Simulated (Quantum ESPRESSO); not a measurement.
Write the native input for Quantum ESPRESSO 7.5 that does the following.

```yaml
Task: single point
Functional: PBE0
Potentials_or_basis: SG15 PBE 1.2
Cutoff: 1197 eV
Density_cutoff: 4789 eV
k_mesh: 5 × 5 × 5
Occupations: fixed
Spin: no spin polarisation
q_mesh_for_exact_exchange: 5 × 5 × 5
Cutoff_for_exact_exchange: 2394.6 eV
Mixing_beta: 0.5
Most_SCF_iterations: 120
SCF_threshold: 1e-07 Ry
```

GaAs:

```
As Ga
1.0
     0.00000    2.82685    2.82685
     2.82685    0.00000    2.82685
     2.82685    2.82685    0.00000
As Ga
1 1
Direct
  0.75000 0.75000 0.75000
  0.00000 0.00000 0.00000
```

These files were run (other wordings do the same):

pw.in

```
&CONTROL
  calculation = 'scf'
  prefix = 'pwscf'
  outdir = './tmp'
  pseudo_dir = './pseudo'
  tprnfor = .true.
  disk_io = 'nowf'
/
&SYSTEM
  ibrav = 0
  nat = 2
  ntyp = 2
  ecutwfc = 88
  nbnd = 13
  input_dft = 'pbe0'
  occupations = 'fixed'
  nqx1 = 5
  nqx2 = 5
  nqx3 = 5
  ecutfock = 176
/
&ELECTRONS
  conv_thr = 1d-07
  electron_maxstep = 120
  mixing_beta = 0.5
  adaptive_thr = .true.
/
ATOMIC_SPECIES
As    74.9216 As_ONCV_PBE-1.2.upf
Ga    69.7230 Ga_ONCV_PBE-1.2.upf
CELL_PARAMETERS angstrom
   0.0000000000    2.8268500000    2.8268500000
   2.8268500000    0.0000000000    2.8268500000
   2.8268500000    2.8268500000    0.0000000000
ATOMIC_POSITIONS crystal
As     0.7500000000    0.7500000000    0.7500000000
Ga     0.0000000000    0.0000000000    0.0000000000
K_POINTS automatic
5 5 5 0 0 0
```

Potentials or basis: SG15 PBE 1.2.

Command:

```bash
$ OMP_NUM_THREADS=1 mpirun -n 2 pw.x -nk 2 -in pw.in > pw.out
```

Results of the run:

```json
{
 "Band gap on the k mesh": "1.71 eV, direct"
}
```

Wall time 4.7 min on 2 MPI ranks on Arm Neoverse V2, on a shared host, peak memory 1.9 GiB a rank.
